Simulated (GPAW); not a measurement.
# Si (I4_1/amd) in GPAW: equation of state with r2SCAN

Aim: the equation of state of Si with r2SCAN.

Everything below comes from runs of GPAW 26.7.0. Logs are shortened: lines on timing, memory, paths and dates and some standing lists are left out, and cuts for length are marked. The log counts tension as positive stress, the text compression.

## Step 1: Starting point

It takes space group I4_1/amd (No. 141, tetragonal). The conventional cell has a = 4.743 Å, b = 4.743 Å, c = 2.659 Å, α = 90.00°, β = 90.00°, γ = 90.00°. Around Si (site symmetry -4m2) lie 6 Si at 2.46 to 2.66 Å.

This isn't the form of Si at room conditions, which is diamond.

## Step 2: Equation of state, r2SCAN

run.py

```python
from ase import Atoms
from ase.eos import EquationOfState
from ase.io import Trajectory
from ase.units import GPa
from gpaw import GPAW, PW

atoms = Atoms(['Si', 'Si'],
              cell=[[-2.3713723045, 2.3713723045, 1.3292653899],
                    [2.3713723045, -2.3713723045, 1.3292653899],
                    [2.3713723045, 2.3713723045, -1.3292653899]],
              scaled_positions=[[0.5, 0.5, 0.0],
                                [0.25, 0.75, 0.5]],
              pbc=True)

traj = Trajectory('eos.traj', 'w')
volumes, energies = [], []
for x in [0.94, 0.96, 0.98, 1.0, 1.02, 1.04, 1.06]:
    a = atoms.copy()
    a.set_cell(atoms.cell * x**(1 / 3), scale_atoms=True)
    calc = GPAW(mode=PW(600),
                xc='MGGA_X_R2SCAN+MGGA_C_R2SCAN',
                kpts={'size': (9, 9, 9), 'gamma': True},
                occupations={'name': 'fermi-dirac', 'width': 0.05},
                nbands=11,
                convergence={'density': 1e-05, 'energy': 1e-05},
                maxiter=150,
                txt=f'eos-{x:.2f}.txt')
    a.calc = calc
    energies.append(a.get_potential_energy(force_consistent=True))
    volumes.append(a.get_volume())
    p = -a.get_stress()[:3].mean() / GPa
    calc.write(f'eos-{x:.2f}.gpw')
    traj.write(a)
    print(f'{x:.2f} {volumes[-1]:10.4f} A^3 {energies[-1]:14.6f} eV {p:9.3f} GPa', flush=True)

v0, e0, B = EquationOfState(volumes, energies, eos='birchmurnaghan').fit()
print(f'V0 = {v0:.4f} A^3, E0 = {e0:.6f} eV, B0 = {B / GPa:.2f} GPa')
```

Potentials or basis: GPAW PAW data sets (gpaw-data 1.2.1), pw.

The run is started by

```bash
$ OMP_NUM_THREADS=1 python run.py
```

Output:

```text
__  _  _
 | _ |_)|_||  |
 |__||  | ||/\| - 26.7.0

Input parameters:
  mode=PW(ecut=600.0),
  convergence={'density': 1e-05, 'energy': 1e-05},
  kpts=MonkhorstPack(size=(9, 9, 9), gamma=True),
  maxiter=150,
  nbands=11,
  occupations=Occupations(name='fermi-dirac', width=0.05),
  xc=XC(name='MGGA_X_R2SCAN+MGGA_C_R2SCAN')

Diagonalizing LCAO Hamiltonian
Converting LCAO to pw mode

       Si    Si

Atoms  # Å, Bohr magnetons
|   | symbol |        x |        y |        z |    initial magnetic moments |
|---|--------|----------|----------|----------|-----------------------------|
| 0 |     Si | 0.000000 | 0.000000 | 1.311300 | ( 0.0000,  0.0000,  0.0000) |
| 1 |     Si | 2.339323 | 0.000000 | 0.655650 | ( 0.0000,  0.0000,  0.0000) |

Unit cell  # Å
| periodic |         x |         y |         z |  lengths |     angles |
|----------|-----------|-----------|-----------|----------|------------|
|      yes | -2.339323 |  2.339323 |  1.311300 | 3.558703 |  97.803451 |
|      yes |  2.339323 | -2.339323 |  1.311300 | 3.558703 |  97.803451 |
|      yes |  2.339323 |  2.339323 | -1.311300 | 3.558703 | 136.756567 |

Number of symmetries: 8
Symmetry operations  # r_c * U_cc + t_c -> r_c
|   | kind |            matrix            |
|---|------|------------------------------|
| 0 |  σ   |  1, 1, 1,  0, 0,-1,  0,-1, 0 |
| 1 |  E   |  1, 0, 0,  0, 1, 0,  0, 0, 1 |
| 2 |  C2  |  0, 1, 0,  1, 0, 0, -1,-1,-1 |
| 3 |  S4  |  0, 0, 1, -1,-1,-1,  0, 1, 0 |
| 4 |  σ   |  0, 0,-1,  1, 1, 1, -1, 0, 0 |
| 5 |  C2  |  0,-1, 0, -1, 0, 0,  0, 0,-1 |
| 6 |  C2  | -1, 0, 0,  0,-1, 0,  1, 1, 1 |
| 7 |  S4  | -1,-1,-1,  0, 0, 1,  1, 0, 0 |

BZ-sampling:
  Number of BZ points: 729
  Number of IBZ points: 75

  Monkhorst-Pack size: [9, 9, 9]
  Monkhorst-Pack shift: [0, 0, 0]

K-points  # in reciprocal-cell coordinates
|     |                                coordinates |     weight |
|-----|--------------------------------------------|------------|
|   0 | (  0.00000000,   0.00000000,   0.00000000) | 0.00137174 |
|   1 | (  0.11111111,  -0.11111111,   0.00000000) | 0.00548697 |
|   2 | (  0.11111111,  -0.11111111,   0.11111111) | 0.00548697 |
|   3 | (  0.11111111,   0.00000000,   0.00000000) | 0.01097394 |
|   4 | (  0.11111111,   0.11111111,  -0.11111111) | 0.00274348 |
|   5 | (  0.22222222,  -0.22222222,   0.00000000) | 0.00548697 |
|   6 | (  0.22222222,  -0.22222222,   0.11111111) | 0.01097394 |
|   7 | (  0.22222222,  -0.22222222,   0.22222222) | 0.00548697 |
|   8 | (  0.22222222,  -0.11111111,   0.00000000) | 0.02194787 |
|   9 | (  0.22222222,  -0.11111111,   0.11111111) | 0.01097394 |
| ... |                                            |            |
|  74 | (  0.44444444,   0.44444444,   0.44444444) | 0.01097394 |

Plane wave coefficients: 982
Cutoff: 600.0 eV

Spin-components: 1 (collinear spins)
Bands:           11
Projectors:      10
Spin-degeneracy: 2
Datatype:        complex128

Parallelization:
  kpt:    1
  domain: 1
  band:   1

Density:
  Valence electrons: 8.0
  Components: 1
  Grid points: [21 21 21]
  Charge: 0.0  # |e|

Potential:
  Grid points: [21 21 21]

species:
  Si:
    name:    Silicon
    Z:       14.0
    valence: 4
    core:    10
    charge:  0.0  # [|e|]
    compensation charges:
      type: gauss
      rc: 0.33  # [Å]
      lmax: 2
    cutoffs:
      filter: 1.86  # [Å]
      core: 2.06  # [Å]
    projectors
    | kind |    occ | energy [eV] | rcut [Å] |
    |------|--------|-------------|----------|
    |   3s |  2.000 |     -10.812 |    1.058 |
    |   3p |  2.000 |      -4.081 |    1.058 |
    |    s |        |      16.399 |    1.058 |
    |    p |        |      23.130 |    1.058 |
    |    d |        |       0.000 |    1.058 |

    Using partial waves for Si as LCAO basis

Reference energy: -15772.688500  # eV

eigensolver:
  PPCG
  Converge bands: occupied
  niter=2

density mixing:
  MSR1-Mixer
  Pratt-step length: 0.05
  Maximum mixing coefficient: 0.75
  Old densities: 10
  SVD Regularization: 0.005
  Good broyden scale: 1.0
  Trust region scale: 1.0
  Backstep threshold: 4.0
  History deletion threshold: 6.0
  Fourier metric: weight=20.0, sigma=0.015

occupation numbers:
  Fermi-Dirac:
    width: 0.0500  # eV

poisson solver:
  ecut: 4800.0  # eV

xc functional:
  name: MGGA_X_R2SCAN+MGGA_C_R2SCAN with 2 nearest neighbor stencil

convergence criteria:
[... 6 lines left out ...]
|iter     | |      energy | eigst |  dens |
|---------|-|-------------|-------|-------|
|iter:   1| |  -17.276418 | -0.10 |       |
|iter:   2| |  -16.311528 | -1.62 | -1.09 |
|iter:   3| |-1748751.208848 | +6.21 | -1.08 |
|iter:   4| |    1.487784 | +2.91 | +2.47 |
|iter:   5| |  -16.268879 | +0.62 | -0.81 |
|iter:   6| |  -16.390870 | -1.97 | -1.54 |
|iter:   7| |  -16.394753 | -4.08 | -1.58 |
|iter:   8| |  -16.396831 | -3.61 | -1.83 |
|iter:   9| |  -16.396875 | -5.94 | -2.11 |
|iter:  10| |  -16.397295 | -4.87 | -2.26 |
|iter:  11| |  -16.397314 | -6.47 | -3.11 |
|iter:  12| |  -16.397318c| -7.17 | -3.47 |
|iter:  13| |  -16.397319c| -8.03c| -4.02 |
|iter:  14| |  -16.397319c| -8.31c| -5.12c|

Converged in 14 steps
Energy contributions relative to reference atoms: (reference = -15772.688500)

Energy contributions:
  Kinetic:          11.125685
  Coulomb:          -7.139307
  Zero:             -0.054752
  External:          0.000000
  Xc:              -20.326487
  Entropy:          -0.004915
  Spinorbit:         0.000000
  ----------------------------
  Free energy:     -16.399776
  Extrapolated:    -16.397319

dipole moment: (-0.781781, -9.378474, 2.847646)  # |e|*Ang

Fermi level: 9.220
Eigenvalues  # (at kpt = [0.000, 0.000, 0.000])
| band index |      eig [eV] | occ [0-2] |
|------------|---------------|-----------|
|          0 |        -5.845 |     2.000 |
|          1 |         6.463 |     2.000 |
|          2 |         6.463 |     2.000 |
|          3 |         7.700 |     2.000 |
|          4 |        10.879 |     0.000 |
|          5 |        17.313 |     0.000 |
|          6 |        19.300 |     0.000 |
|          7 |        19.300 |     0.000 |
|          8 |        19.413 |     0.000 |
|          9 |        20.159 |     0.000 |
|         10 |        21.053 |     0.000 |

No gap
No difference between direct/indirect transitions

Stress tensor  # eV/Ang^3
|         x |         y |         z |
|-----------|-----------|-----------|
| -0.060119 |  0.000000 | -0.000000 |
|  0.000000 | -0.060119 |  0.000000 |
| -0.000000 |  0.000000 | -0.044674 |

# Writing to eos-0.96.gpw (mode='')
```

Wall time 16 min (1 thread of AMD EPYC 7R43 (Zen 3), shared host); peak memory 0.4 GiB.

Results:

```yaml
Equilibrium_volume: "15.34 Å³/atom (rough: see the caveat)"
Bulk_modulus_at_fixed_shape_and_positions: 115 GPa (rough)
```

Energy against volume, from the lowest point:
| volume (Å³/atom) | energy (meV/atom) |
| --- | --- |
| 14.053 | 44.95 |
| 14.352 | 25.47 |
| 14.651 | 11.85 |
| 14.950 | 3.53 |
| 15.249 | 0.00 |
| 15.548 | 0.78 |
| 15.847 | 5.44 |

Caveat: the cell was scaled at fixed shape and fractional positions, which overstates the stiffness of a crystal with free parameters, most of all of layers and chains; the PAW data sets were made with another functional, which shifts forces and pressure a little.
